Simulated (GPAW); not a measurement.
Wanted: an ASE script for a GPAW 26.7.0 run.

```yaml
Task: relaxation of cell and atoms
Functional: PBEsol
Potentials_or_basis: PAW data sets generated in the run's folder for this functional
Cutoff: 600 eV
Basis: pw
k_mesh: 9 × 9 × 9
Occupations: fermi-dirac, width 0.05 eV
Spin: no spin polarisation
Maxiter: 150
Optimizer: BFGS
Fmax: 0.02 eV/Å
Max_steps: 60
Convergence: density=1e-05 forces=0.0001
```

AlRu:

```
CELL_PARAMETERS angstrom
2.99160 0.00000 0.00000
0.00000 2.99160 0.00000
0.00000 0.00000 2.99160
ATOMIC_POSITIONS crystal
Ru 0.50000 0.50000 0.50000
Al 0.00000 0.00000 0.00000
```

The input as run:

run.py

```python
from ase import Atoms
from ase.filters import FrechetCellFilter
from ase.io import write
from ase.optimize import BFGS
from gpaw import GPAW, PW, setup_paths

setup_paths.insert(0, '.')

atoms = Atoms(['Ru', 'Al'],
              cell=[[2.9916, 0.0, 0.0],
                    [0.0, 2.9916, 0.0],
                    [0.0, 0.0, 2.9916]],
              scaled_positions=[[0.5, 0.5, 0.5],
                                [0.0, 0.0, 0.0]],
              pbc=True)

calc = GPAW(mode=PW(600),
            xc='PBEsol',
            kpts={'size': (9, 9, 9), 'gamma': True},
            occupations={'name': 'fermi-dirac', 'width': 0.05},
            nbands=20,
            convergence={'density': 1e-05, 'forces': 0.0001},
            maxiter=150,
            txt='gpaw.txt')
atoms.calc = calc
opt = BFGS(FrechetCellFilter(atoms), trajectory='relax.traj', logfile='-')
done = opt.run(fmax=0.02, steps=60)
calc.write('gs.gpw')
write('result.traj', atoms)
print('Converged:', done)
print('Cell:', atoms.cell.cellpar().round(4))
print('Volume:', round(atoms.get_volume(), 4))
print(atoms.get_scaled_positions().round(5))
```

Potentials or basis: PAW data sets generated in the run's folder for this functional, pw.

The run is started by

```sh
$ gpaw-setup -f PBEsol Al Ru
$ OMP_NUM_THREADS=1 python run.py
```

It gave:

The relaxed volume is 13.22 Å³/atom, the relaxed cell is a = 2.979 Å, b = 2.979 Å, c = 2.979 Å, α = 90.00°, β = 90.00°, γ = 90.00° and the space group after relaxing (to 0.05 Å) is Pm-3m (No. 221). The energy gained by relaxing is 1.2 meV/atom. The ionic steps are 3, the pressure after relaxing is 0.0 GPa and the band gap on the k mesh is none (metal or under the smearing width).

Caveat: the real-space grid changes only in steps as the cell moves.

Wall time 33 s on 1 thread of Arm Neoverse V2, with other jobs on the host, peak memory 0.17 GiB.
